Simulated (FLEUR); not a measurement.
The system is CsH.

```
CELL_PARAMETERS angstrom
0.00000 3.18800 3.18800
3.18800 0.00000 3.18800
3.18800 3.18800 0.00000
ATOMIC_POSITIONS crystal
Cs 0.00000 0.00000 0.00000
H 0.50000 0.50000 0.50000
```

| Quantity | Value |
| --- | --- |
| Program | FLEUR MaX-R8.1 (later development tree) |
| Task | single point |
| Functional | PBEsol |
| Potentials or basis | all-electron |
| Basis | FLAPW |
| Kmax | 4.1 1/bohr |
| k mesh | 7 × 7 × 7 |
| Occupations | fermi-dirac, width 0.05 eV |
| Spin | no spin polarisation |
| Gmax | 12.7 1/bohr |
| Muffin-tin radii | Cs 2.66, H 2.08 bohr |
| lmax | Cs 10, H 10 |
| lnonsphr | Cs 10, H 10 |
| Local orbitals a species | Cs 6, H 2 |
| Max iterations | 60 |
| Mixing factor | 0.05 |
| Mixer | Anderson |
| Mixer history | 15 |

On this cell: largest force zero by symmetry; band gap on the k mesh 2.41 eV, direct.

The same run follows on a disturbed copy (atoms moved at random, drawn with an rms of 0.05 Å):

```
CELL_PARAMETERS angstrom
0.00000 3.18800 3.18800
3.18800 0.00000 3.18800
3.18800 3.18800 0.00000
ATOMIC_POSITIONS crystal
Cs 0.00209 0.00962 0.00221
H 0.50240 0.49244 0.50701
```

Q: What does the disturbed cell give?

A: The energy moves by +0.6 meV/atom; largest force 0.032 eV/Å; band gap on the k mesh 2.41 eV, direct.

Forces on the atoms (eV/Å):
```
Cs  -0.018  0.008 -0.025
H    0.019 -0.008  0.025
```

Caveats: spin-orbit coupling is left out, which moves the levels of the heavy elements; an odd mesh through Γ misses points on the zone boundary, where band edges often lie.

Time and hardware: of two timed runs behind this (PBEsol single point; inputs of 2 atoms), the shorter took 59 s of wall time and the longer 19 min, on one thread of Arm Neoverse V1. Launch command: `inpgen -f crystal.txt -profile fastHighL; fleur_MPI`. The hosts were shared, so the times are rough.
